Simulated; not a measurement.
Input and command of a plane-wave DFT calculation:

```yaml
crystal:
  lattice:
    - [4.190438124, 0.0804358121, 0.2063144155]
    - [0.0804358121, 4.3606430223, -0.0911605165]
    - [0.2063144155, -0.0911605165, 3.9846116772]
  atoms:
    - { symbol: Zr, position: [-0.0483609761, 0.0038571502, 0.0150942869] }
    - { symbol: Pb, position: [0.503197159, 0.5208346449, 0.4967708909] }
    - { symbol: O, position: [0.515066833, 0.0365065889, -0.0025026749] }
    - { symbol: O, position: [0.022578398, -0.0389376345, 0.4869298742] }
    - { symbol: O, position: [0.0075185861, 0.4777392504, 0.0037076229] }
basis:
  ecutwfc: 500
kpoints:
  mp_grid: { grid: [6, 6, 6] }
hamiltonian:
  xc: r2scan
scf:
  occupations: { method: gaussian, width: 0.05 }
output:
  forces: true
  stress: true
  eigenvalues: true
  write_density: true
  write_potential: true
  elf: true
  volumetric_format: npy
relax:
  adjacent_minimum: "off"
  f_tol: 0.01
  max_steps: 80
  cell: { stress_tol: 0.1 }
```

```bash
dft run input.yaml --threads 1 --pin off --max-ram 2560MiB --backend cpu --events-out ev --progress --plain --runs-dir out
```

Processor: Intel(R) Xeon(R) 6975P-C (Granite Rapids), 1 thread, on a host shared with other jobs.

**Question.** Estimate time, memory and problem size.

**Answer.** About 4.1 min on 1 thread of Intel(R) Xeon(R) 6975P-C (Granite Rapids) (shared host), peak memory 0.67 GiB. It solves 27 bands at 112 k points (the mesh reduced by the symmetry that the task leaves, which can be less than the crystal's) with about 1881 plane waves (on the last cell), in 68 SCF iterations over 10 ionic steps.
